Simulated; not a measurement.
¹⁷O fingerprints of the forms of Al₂O₃

Level of theory: DFT, r2SCAN, plane waves and PAW, scalar-relativistic, 500 eV cutoff. Q(¹⁷O) = -25.58 mb, I = 5/2. The cells come from the COD and the Materials Project (computed, not necessarily observed phases), with the atoms as given or relaxed (PBE, cell held). Spin–orbit coupling is left out.

Task: Rank the structures by their largest ¹⁷O |C_Q|, smallest first.
A.
Al2O3
```cif
data_Al2O3
_symmetry_space_group_name_H-M 'R-3c:H'
_symmetry_Int_Tables_number 167
_cell_length_a 4.7605
_cell_length_b 4.7605
_cell_length_c 12.9956
_cell_angle_alpha 90.000
_cell_angle_beta 90.000
_cell_angle_gamma 120.000
loop_
_atom_site_label
_atom_site_type_symbol
_atom_site_symmetry_multiplicity
_atom_site_Wyckoff_symbol
_atom_site_fract_x
_atom_site_fract_y
_atom_site_fract_z
Al Al 12 c 0.0000 0.0000 0.8521
O O 18 e 0.9731 0.3333 0.0833
```
B.
Al2O3
Space group Ia-3 (No. 206); a = 8.8753 Å.

```csv
site,Wyckoff,site symmetry,x,y,z
Al1,8b,.-3.,0.7500,0.2500,0.2500
Al2,24d,2..,0.7500,0.4622,0.5000
O,48e,1,0.8862,0.6110,0.1597
```
C.
Al2O3
```cif
data_Al2O3
_symmetry_space_group_name_H-M 'P2_1/c'
_symmetry_Int_Tables_number 14
_cell_length_a 3.1570
_cell_length_b 12.0167
_cell_length_c 5.2025
_cell_angle_alpha 90.000
_cell_angle_beta 105.554
_cell_angle_gamma 90.000
loop_
_atom_site_label
_atom_site_type_symbol
_atom_site_symmetry_multiplicity
_atom_site_Wyckoff_symbol
_atom_site_fract_x
_atom_site_fract_y
_atom_site_fract_z
Al1 Al 4 e 0.5802 0.8342 0.1581
Al2 Al 4 e 0.8189 0.5668 0.1781
O9 O 4 e 0.0183 0.8738 0.0061
O10 O 4 e 0.5964 0.6944 0.0057
O11 O 4 e 0.6731 0.9921 0.3099
```

Result: B (1.54 MHz), A (2.39 MHz), C (4.60 MHz).

Cost: 3 timed runs behind this (inputs of 10 to 40 atoms) took 4.2 s to 1.8 min of wall time each, on 1 to 4 threads of various Arm Neoverse and Intel Xeon processors. Launch command of the longest: `dft run input.yaml --threads 1 --pin off --max-ram 2560MiB --backend cpu --events-out ev --progress --plain --runs-dir out`. The hosts were shared, and the program was a development build.
